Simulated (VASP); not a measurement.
# BAs: training a force field on the fly

BAs, F-43m (no. 216), 64 atoms in the cell. PBE, machine-learned force field trained on the fly; PAW potentials As, B (PBE set).

## Input

INCAR.step1:
```
  PREC = Normal
  ENCUT = 360
  EDIFF = 1E-5
  LREAL = Auto
  ALGO = Fast
  NELMIN = 4
  NELM = 100
  ISYM = 0
  ISMEAR = 0
  SIGMA = 0.05
  LWAVE = False
  LCHARG = False
  IBRION = 0
  ISIF = 2
  TEBEG = 750
  POTIM = 2.0
  RANDOM_SEED = 287203 0 0
  MDALGO = 1
  ANDERSEN_PROB = 0.1
  NSW = 80
  ML_LMLFF = True
  ML_MODE = train
  ML_CTIFOR = 1E-6
  ML_ICRITERIA = 0
  ML_NMDINT = 1
```

INCAR.step2:
```
  PREC = Normal
  ENCUT = 360
  EDIFF = 1E-5
  LREAL = Auto
  ALGO = Fast
  NELMIN = 4
  NELM = 100
  ISYM = 0
  ISMEAR = 0
  SIGMA = 0.05
  LWAVE = False
  LCHARG = False
  IBRION = 0
  ISIF = 2
  TEBEG = 450
  POTIM = 2.0
  RANDOM_SEED = 244186 0 0
  MDALGO = 3
  LANGEVIN_GAMMA = 10 10
  NSW = 1500
  TEEND = 938
  ML_LMLFF = True
  ML_MODE = train
  ML_CTIFOR = 0.02
```

INCAR.step3:
```
  PREC = Normal
  ENCUT = 360
  EDIFF = 1E-5
  LREAL = Auto
  ALGO = Fast
  NELMIN = 4
  NELM = 100
  ISYM = 0
  ISMEAR = 0
  SIGMA = 0.05
  LWAVE = False
  LCHARG = False
  ML_LMLFF = True
  ML_MODE = refit
```

INCAR.step4:
```
  PREC = Normal
  ENCUT = 360
  ISYM = 0
  ISMEAR = 0
  SIGMA = 0.05
  LWAVE = False
  LCHARG = False
  ML_LMLFF = True
  ML_MODE = run
  NWRITE = 2
  IBRION = -1
  NSW = 0
```

INCAR.step5:
```
  PREC = Normal
  ENCUT = 360
  EDIFF = 1E-5
  LREAL = Auto
  ALGO = Fast
  NELMIN = 4
  NELM = 100
  ISYM = 0
  ISMEAR = 0
  SIGMA = 0.05
  LWAVE = False
  LCHARG = False
```

INCAR.step6:
```
  PREC = Normal
  ENCUT = 360
  ISYM = 0
  ISMEAR = 0
  SIGMA = 0.05
  LWAVE = False
  LCHARG = False
  ML_LMLFF = True
  ML_MODE = run
  NWRITE = 0
  IBRION = 2
  NSW = 300
  EDIFFG = -2E-4
  ISIF = 2
```

INCAR.step9, as INCAR.step6 but for:
```
- IBRION = 2
- NSW = 300
- EDIFFG = -2E-4
+ IBRION = 6
+ NFREE = 2
+ POTIM = 0.01
+ NSW = 1
+ PHON_LMC = True
+ PHON_NSTRUCT = -1
```

KPOINTS:
```
k-points
0
Gamma
  1 1 1
```

POSCAR.step1:
```
BAs
1.0
    9.5540000000      0.0000000000      0.0000000000
    0.0000000000      9.5540000000      0.0000000000
    0.0000000000      0.0000000000      9.5540000000
As B
32 32
Direct
    0.1268524900      0.1280007000      0.1223085900
    0.1199181100      0.1259516000      0.6221779500
    0.1235991600      0.6301111800      0.1205082400
    0.1158079100      0.6404545200      0.6275179800
    0.6182997900      0.1178549800      0.1304769100
    0.6175959000      0.1216664600      0.6118825400
    0.6233950900      0.6228989300      0.1299979400
    0.6134978400      0.6224670900      0.6223137100
    0.1267503300      0.3688199400      0.3870760700
    0.1272578500      0.3707557200      0.8821816000
    0.1342119000      0.8773271100      0.3697803900
    0.1262431100      0.8688787100      0.8706397500
    0.6228083100      0.3814473600      0.3760892300
    0.6149446500      0.3779986100      0.8735375900
    0.6155412800      0.8787683500      0.3780539300
    0.6267443300      0.8745083700      0.8762898000
    0.3746307600      0.1173303700      0.3808134700
    0.3779677400      0.1275331800      0.8774423000
    0.3707159800      0.6324264300      0.3646616100
    0.3762403900      0.6268502600      0.8749983500
    0.8714400700      0.1197364500      0.3744215200
    0.8709734000      0.1257789500      0.8746461700
    0.8780838300      0.6278579100      0.3731039900
    0.8710080700      0.6187900500      0.8735896100
    0.3701966500      0.3709382700      0.1420754200
    0.3757699100      0.3648022700      0.6260499900
    0.3737526000      0.8831848900      0.1267003200
    0.3694408200      0.8684126000      0.6298881600
    0.8730387500      0.3720759000      0.1157548300
    0.8664722000      0.3690823200      0.6258377100
    0.8785842600      0.8630257200      0.1291252200
    0.8766762200      0.8707656700      0.6314680700
    0.0062964900      0.0027916000      0.0004154400
   -0.0031914600     -0.0045432000      0.4996196900
   -0.0104259800      0.4931848300     -0.0128458800
    0.0052261000      0.5062300400      0.5027970000
    0.4992466600     -0.0024521600     -0.0079639100
    0.4949260900     -0.0021247400      0.4988769000
    0.5041246300      0.5037306200      0.0004094600
    0.5059423000      0.5025820100      0.4973213000
   -0.0025366600      0.2493377600      0.2552953400
   -0.0046963200      0.2557548500      0.7556429400
    0.0091260700      0.7523314600      0.2465279100
   -0.0009610900      0.7552515900      0.7446379100
    0.4922695100      0.2504221100      0.2508059200
    0.4948088500      0.2480867600      0.7500941600
    0.4972725300      0.7521778000      0.2531623800
    0.5048803300      0.7548372100      0.7572616800
    0.2510670900     -0.0053313900      0.2399947200
    0.2482858400      0.0030903100      0.7499824500
    0.2540842900      0.5005814800      0.2491210500
    0.2587619500      0.4991573300      0.7499089300
    0.7509728400     -0.0057715300      0.2494808600
    0.7412632000     -0.0013632400      0.7574010800
    0.7579830200      0.4975385600      0.2509748200
    0.7478606600      0.5008561500      0.7432811500
    0.2496879000      0.2487616900     -0.0001636500
    0.2503963600      0.2488004900      0.5025795400
    0.2565548900      0.7500156900      0.0009647000
    0.2498411500      0.7534545300      0.4976955700
    0.7552006100      0.2535546000     -0.0080412400
    0.7431497000      0.2444672600      0.4936321600
    0.7479618800      0.7537565500      0.0011041100
    0.7555255300      0.7506785900      0.4951935100
```

Commands (each step's output is kept before the next begins):
```
cat potpaw_PBE.64/As/POTCAR potpaw_PBE.64/B/POTCAR > POTCAR
cp INCAR.step1 INCAR
cp POSCAR.step1 POSCAR
mpirun -np 8 vasp_gam > vasp.out
cp ML_ABN ../ML_AB
cp CONTCAR POSCAR
cp ../ML_AB ML_AB
cp INCAR.step2 INCAR
mpirun -np 8 vasp_gam > vasp.out
cp ML_ABN ../ML_AB
cp CONTCAR POSCAR
cp ../ML_AB ML_AB
cp INCAR.step3 INCAR
mpirun -np 8 vasp_gam > vasp.out
cp ML_FFN ../ML_FF
cp ../ML_FF ML_FF
rm ML_AB
cp INCAR.step4 INCAR
mpirun -np 8 vasp_gam > vasp.out
cp INCAR.step5 INCAR
mpirun -np 8 vasp_gam > vasp.out
cp INCAR.step6 INCAR
cp POSCAR.step1 POSCAR
mpirun -np 8 vasp_gam > vasp.out
cp CONTCAR ../POSCAR.min
cp CONTCAR POSCAR
cp INCAR.step5 INCAR
mpirun -np 8 vasp_gam > vasp.out
cp INCAR.step4 INCAR
mpirun -np 8 vasp_gam > vasp.out
cp INCAR.step9 INCAR
mpirun -np 8 vasp_gam > vasp.out
cp DYNMATFULL ../DYNMATFULL
```

## Result

- Force error of the fit (eV/Å): 0.019
- Energy error of the fit (eV/atom): 0.0001
- DFT steps: 80

The training runs are MD at 450 to 938 K, 3.2 ps in all.

Between the last frame of the training run and the structure relaxed on the force field, the force field gives 8.494 eV and DFT 8.478 eV.

ML_LOGFILE.step1:
```
# STATUS This line describes the overall status of each step.
# STATUS
# STATUS nstep ..... MD time step or input structure counter
# STATUS state ..... One-word description of step action
# STATUS             - "accurate"  (1) : Errors are low, force field is used
# STATUS             - "threshold" (2) : Errors exceeded threshold, structure is sampled from ab initio
# STATUS             - "learning"  (3) : Stored configurations are used for training force field
# STATUS             - "critical"  (4) : Errors are high, ab initio sampling and learning is enforced
# STATUS             - "predict"   (5) : Force field is used in prediction mode only, no error checking
# STATUS             - "predfast"  (6) : Prediction mode only, no error checking, no error estimates
# STATUS             - "interval"  (7) : Errors exceeded threshold, but too close to last sampling (ML_NMDINT)
# STATUS is ........ Integer representation of above one-word description (integer in parenthesis)
# STATUS doabin .... Perform ab initio calculation (T/F)
# STATUS iff ....... Force field available (T/F, False after startup hints to possible convergence problems)
[... 34 lines left out ...]
BEEF                   77   1.00000000E-06   7.04155755E-03   2.70314621E-03   1.00000000E-06   3.42191608E-02   2.87285009E-02
BEEF                   78   1.00000000E-06   7.80972864E-03   2.86925418E-03   1.00000000E-06   3.56145423E-02   2.95230754E-02
BEEF                   79   1.00000000E-06   7.48094128E-03   2.97072183E-03   1.00000000E-06   3.70109913E-02   2.99250475E-02
BEEF                   80   1.00000000E-06   7.74821034E-03   3.03529539E-03   1.00000000E-06   3.67152404E-02   3.02581680E-02
ERR                    77   1.33889120E-04   2.47489224E-02   1.93932260E-01
ERR                    78   1.34770464E-04   2.47298512E-02   1.89451994E-01
ERR                    79   1.34515122E-04   2.47504231E-02   1.93950656E-01
ERR                    80   1.32896539E-04   2.46262939E-02   1.94039725E-01
```

ML_LOGFILE.step2:
```
# STATUS This line describes the overall status of each step.
# STATUS
# STATUS nstep ..... MD time step or input structure counter
# STATUS state ..... One-word description of step action
# STATUS             - "accurate"  (1) : Errors are low, force field is used
# STATUS             - "threshold" (2) : Errors exceeded threshold, structure is sampled from ab initio
# STATUS             - "learning"  (3) : Stored configurations are used for training force field
# STATUS             - "critical"  (4) : Errors are high, ab initio sampling and learning is enforced
# STATUS             - "predict"   (5) : Force field is used in prediction mode only, no error checking
# STATUS             - "predfast"  (6) : Prediction mode only, no error checking, no error estimates
# STATUS             - "interval"  (7) : Errors exceeded threshold, but too close to last sampling (ML_NMDINT)
# STATUS is ........ Integer representation of above one-word description (integer in parenthesis)
# STATUS doabin .... Perform ab initio calculation (T/F)
# STATUS iff ....... Force field available (T/F, False after startup hints to possible convergence problems)
[... 28 lines left out ...]
STATUS               1499  accurate  1      F      T      1499      1499
STATUS               1500  accurate  1      F      T      1500      1500
SPRSC                   0        80        80 As       156       150 B        156       149
BEEF                 1497   1.03588779E-06   1.68052781E-02   4.33999371E-03   2.00000000E-02   1.05866325E-01   8.50295274E-02
BEEF                 1498   1.06570509E-06   1.74343042E-02   4.28456790E-03   2.00000000E-02   1.08022294E-01   8.75192671E-02
BEEF                 1499   1.06758809E-06   1.74556294E-02   4.21351196E-03   2.00000000E-02   1.10396786E-01   8.89542760E-02
BEEF                 1500   1.04605101E-06   1.72222105E-02   4.11963363E-03   2.00000000E-02   1.09985934E-01   8.80946806E-02
ERR                     0   1.36127835E-04   2.48032924E-02   1.95044358E-01
```

ML_LOGFILE.step3:
```
# STATUS This line describes the overall status of each step.
# STATUS
# STATUS nstep ..... MD time step or input structure counter
# STATUS state ..... One-word description of step action
# STATUS             - "accurate"  (1) : Errors are low, force field is used
# STATUS             - "threshold" (2) : Errors exceeded threshold, structure is sampled from ab initio
# STATUS             - "learning"  (3) : Stored configurations are used for training force field
# STATUS             - "critical"  (4) : Errors are high, ab initio sampling and learning is enforced
# STATUS             - "predict"   (5) : Force field is used in prediction mode only, no error checking
# STATUS             - "predfast"  (6) : Prediction mode only, no error checking, no error estimates
# STATUS             - "interval"  (7) : Errors exceeded threshold, but too close to last sampling (ML_NMDINT)
# STATUS is ........ Integer representation of above one-word description (integer in parenthesis)
# STATUS doabin .... Perform ab initio calculation (T/F)
# STATUS iff ....... Force field available (T/F, False after startup hints to possible convergence problems)
[... 19 lines left out ...]
# BEEF bee_max_stress ... Bayesian error estimate of stresses (max) (kB)
# BEEF bee_ave_stress ... Bayesian error estimate of stresses (average) (kB)
# BEEF              nstep       bee_energy    bee_max_force    bee_ave_force        threshold   bee_max_stress   bee_ave_stress
# BEEF                  2                3                4                5                6                7                8
# SPRSC This line shows the results of sparsification regarding the number
# SPRSC of reference structures and local reference configurations.
# SPRSC
STATUS                  0  learning  3      T      F         0         0
STATUS                  1  accurate  1      F      T         1         1
SPRSC                   0        80        80 As       150       150 B        149       149
ERR                     0   9.62505152E-05   1.88597757E-02   1.43679410E-01
```

VASP 6.6.1 took 659 s on 8 cores (Intel Xeon Platinum 8488C (Sapphire Rapids)), a shared host.
